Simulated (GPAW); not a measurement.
Runs of GPAW 26.7.0 on Se. Symmetry: P3_121, No. 152, trigonal system. Conventional cell: a = 4.366 Å, b = 4.366 Å, c = 4.954 Å, α = 90.00°, β = 90.00°, γ = 120.00°. Se (site symmetry 2) has 2 Se at 2.37 Å as nearest neighbours. 

```tsv
task	level	potentials or basis	cell	k mesh	cutoff (eV)	smearing	optimizer	fmax	max steps	convergence	band path	gap on the mesh (eV)	pressure (GPa)	V0 of scaled cells (Å³/atom)	relaxed volume (Å³/atom)	B0 (GPa)	largest force (eV/Å)
equation of state	PBEsol	PAW data sets generated in the run's folder for this functional, pw	as given	7 × 7 × 6	600	fermi-dirac 0.05 eV	-	-	-	-	-	-	-	27.37	-	57	-
relaxation of cell and atoms	PBE	GPAW PAW data sets (gpaw-data 1.2.1), pw	relaxed	7 × 7 × 6	600	fermi-dirac 0.05 eV	BFGS	0.01 eV/Å	40	density=1e-05 forces=0.0001	-	1.18	0.0	-	29.65	-	-
band structure	r2SCAN	GPAW PAW data sets (gpaw-data 1.2.1), pw	as given	7 × 7 × 6	600	fermi-dirac 0.05 eV	-	-	-	-	GMKGALHA,LM,KH	1.45	1.3	-	-	-	0.05
equation of state	LDA	PAW data sets generated in the run's folder for this functional, pw	as given	5 × 5 × 4	600	fermi-dirac 0.05 eV	-	-	-	-	-	-	-	26.70	-	61	-
equation of state	PBE	PAW data sets generated in the run's folder for this functional, pw	as given	5 × 5 × 4	600	fermi-dirac 0.05 eV	-	-	-	-	-	-	-	28.68	-	50	-
relaxation of cell and atoms	PBE+D3(BJ)	GPAW PAW data sets (gpaw-data 1.2.1), pw	relaxed	7 × 7 × 6	600	fermi-dirac 0.05 eV	FIRE	0.05 eV/Å	60	density=1e-05 forces=0.0001	-	0.90	-0.2	-	24.59	-	0.04
band structure	LDA	the program's PAW data sets (release 1.2.1) made for this functional, pw	as given	7 × 7 × 6	600	fermi-dirac 0.05 eV	-	-	-	-	GMKGALHA,LM,KH	1.09	-1.2	-	-	-	0.24
equation of state	optB88-vdW	GPAW PAW data sets (gpaw-data 1.2.1), pw	as given	5 × 5 × 4	600	fermi-dirac 0.05 eV	-	-	-	-	-	-	-	(a)	-	52	-
single point	PBE	GPAW PAW data sets (gpaw-data 1.2.1), pw	as given	7 × 7 × 6	600	gaussian 0.028 eV	-	-	-	-	-	1.21	2.8	-	-	-	0.42
relaxation of cell and atoms	PBEsol+D3(BJ)	PAW data sets generated in the run's folder for this functional, pw	relaxed	7 × 7 × 6	600	fermi-dirac 0.05 eV	BFGS	0.01 eV/Å	60	density=1e-05 forces=0.0001	-	0.79	0.0	-	22.32	-	-
band structure	PBE	SG15 ONCV 1.2, pw	as given	5 × 5 × 4	1100	fermi-dirac 0.05 eV	-	-	-	-	GMKGALHA,LM,KH	(b)	2.9	-	-	-	0.44
```

Alike in all rows: no spin polarisation.

Task: Estimate the missing entries.

Result: (a) 28.66; (b) 1.24.

Caveats: the cell was scaled at fixed shape and fractional positions, which overstates the stiffness of a crystal with free parameters, most of all of layers and chains (some runs); an odd mesh through Γ misses points on the zone boundary, where band edges often lie (some runs); the real-space grid changes only in steps as the cell moves (some runs); the mesh misses the band edges, which the band path finds closer together (some runs); the PAW data sets were made with another functional, which shifts forces and pressure a little (some runs); the volume moved by over 15 % at a fixed basis, so the end points are rough (some runs); the volume moved by -18 % from the deposited cell, more than functionals usually miss (some runs).

A k mesh can miss the band edges, and the runs leave out spin-orbit coupling on Se.

Not every run made on this cell is shown here.

Run times: 11 timed runs behind this (inputs of 3 atoms) took 48 s to 16 min of wall time each (median 4.9 min), on one thread of various Arm Neoverse and Intel Xeon processors. For example: PBE single point, 48 s; PBE equation of state, 2 min; LDA equation of state, 3.1 min; PBEsol+D3(BJ) cell relaxation, 7.8 min; PBE+D3(BJ) cell relaxation, 13 min; PBE cell relaxation, 16 min. This isn't a like-for-like benchmark. The hosts were shared, so the times are rough.
